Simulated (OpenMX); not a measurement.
Runs of OpenMX 3.8.5 on HfN. It takes space group Fm-3m (No. 225, cubic). The conventional cell has a = 4.512 Å, b = 4.512 Å, c = 4.512 Å, α = 90.00°, β = 90.00°, γ = 90.00°. Around Hf (site symmetry m-3m) lie 6 N at 2.26 Å. N (site symmetry m-3m) has 6 Hf at 2.26 Å as nearest neighbours. 

```csv
cell,pressure (GPa)
"Fm-3m, 11.48 Å³/atom",5.4
"I4/mmm, 12.42 Å³/atom",-13.3
"I4/mmm, 11.95 Å³/atom",(b)
"I4/mmm, 10.58 Å³/atom",(a)
"I4/mmm, 11.03 Å³/atom",18.5
```

Alike in all rows: task band structure; level PBE; potentials or basis OpenMX 2013 PBE set, Hf7.0-s3p2d2f1, N6.0-s2p2d1, grid cutoff 400 Ry; no spin polarisation; k mesh 7 × 7 × 7; smearing fermi-dirac 0.05 eV.

Problem. Fill in the values left out.

Solution. (a) 35.0; (b) -4.9.

Caveats: the basis of atomic orbitals isn't converged, which shifts pressures, moduli and gaps.

Timing: 5 timed runs behind this (PBE band structure; inputs of 2 atoms) took 80 s to 1.8 min of wall time each (median 1.7 min), on one thread of Arm Neoverse V2. Launch command: `openmx HfN.dat -nt 1 > HfN.std`. The hosts were shared, so the times are rough.
